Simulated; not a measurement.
Here is a calculation.

Contents of input.yaml:

```yaml
crystal:
  lattice:
    - [2.01771, -6.456897, 0.0]
    - [2.01771, 6.456897, 0.0]
    - [0.0, 0.0, 6.179544]
  atoms:
    - { symbol: Ba, position: [0.386378, 0.613622, 0.75] }
    - { symbol: Ba, position: [0.613622, 0.386378, 0.25] }
    - { symbol: Co, position: [0.094361, 0.905639, 0.75] }
    - { symbol: Co, position: [0.905639, 0.094361, 0.25] }
    - { symbol: S, position: [0.690433, 0.309567, 0.75] }
    - { symbol: S, position: [0.309567, 0.690433, 0.25] }
    - { symbol: O, position: [0.0, 0.0, 0.0] }
    - { symbol: O, position: [0.0, 0.0, 0.5] }
hamiltonian:
  xc: pbesol
  pseudopotentials: { kind: paw }
kpoints:
  mp_grid: { grid: [7, 7, 5] }
scf:
  occupations: { method: fermi_dirac, width: 0.05 }
output:
  forces: true
  stress: true
  eigenvalues: true
```

Potentials or basis: built-in PAW.

The run is started by

```console
$ dft run input.yaml --threads 4 --pin off --max-ram 11264MiB --backend cpu --events-out ev --progress --plain --runs-dir out
```

Question: Estimate the band gap on the k mesh.

Answer: None (metal or under the smearing width).

Question: Predict the pressure.

Answer: -11.3 GPa.

Stress tensor (GPa, compression positive):
```
-12.00   0.00   0.00
  0.00 -11.34   0.00
  0.00   0.00 -10.46
```

Caveat: the run has no spin polarisation; semilocal functionals often make such compounds metallic where correlation or magnetic order opens a gap, which also shifts bond lengths; the PAW data sets come from PBE, with cores solved anew for the run's functional, which leaves a small shift of forces and pressure; forces of over 1 eV/Å show positions far from the minimum, so gaps and moduli don't describe the material at rest. Spin polarisation is off, so any magnetic state and its effect on volume and gap are missing.

Run time: the PBEsol single point behind this (8 atoms in its input) took 9.3 s (wall time) on 4 threads of Arm Neoverse V1, with a peak memory of 0.72 GiB. The host was shared with other jobs. The program was a development build.
